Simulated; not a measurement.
InF3:

```xyz
8
Lattice="2.6021 1.5023 4.9075 -2.6021 1.5023 4.9075 0.0000 -3.0047 4.9075" Properties=species:S:1:pos:R:3 pbc="T T T"
In    0.0000    0.0000    7.3613
In    0.0000    0.0000    0.0000
F    -0.7583    1.5023    8.5881
F    -1.6802    0.0945    6.1344
F     0.9219    1.4079    6.1344
F     0.7583   -1.5023    6.1344
F    -0.9219   -1.4079    8.5881
F     1.6802   -0.0945    8.5881
```

The cell comes from a database or a generator and needn't be the stable form of this composition.

Base run:

| Property | Result |
| --- | --- |
| Program | unnamed code |
| Functional | r2SCAN |
| Potentials or basis | built-in PAW |
| Cutoff | 500 eV (not typed: the program's choice for these potentials) |
| k mesh | 6 × 6 × 6 |
| Occupations | fermi-dirac, width 0.05 eV |
| Spin | no spin polarisation |

Its results: band gap on the k mesh 5.08 eV, indirect (least direct gap 5.11 eV); pressure -0.5 GPa; largest force 0.071 eV/Å.

**Question.** The run is repeated on the same cell with these changes: functional from r2SCAN to PBEsol; cutoff from 500 eV (not typed: the program's choice for these potentials) to 420 eV (not typed: the program's choice for these potentials). What comes out?

**Answer.** Band gap on the k mesh 4.16 eV, indirect (least direct gap 4.19 eV); pressure 0.3 GPa; largest force 0.040 eV/Å.

r2SCAN gives the wider gap, since meta-GGAs in the generalised Kohn-Sham scheme recover part of the derivative discontinuity.

Caveats: spin-orbit coupling is left out, which moves the levels of the heavy elements; the PAW data sets come from PBE, with cores solved anew for the run's functional, which leaves a small shift of forces and pressure.

Wall-clock times with 8 atoms in the input: PBEsol band structure, 11 s; r2SCAN band structure, 20 s. They ran on 4 threads of Intel Xeon Platinum 8259CL (Skylake/Cascade Lake). Launch command: `dft run input.yaml --threads 4 --pin off --max-ram 11264MiB --backend cpu --events-out ev --progress --plain --runs-dir out`. Each time covers all that its run computed. The hosts were shared, so the times are rough. The program was a development build.
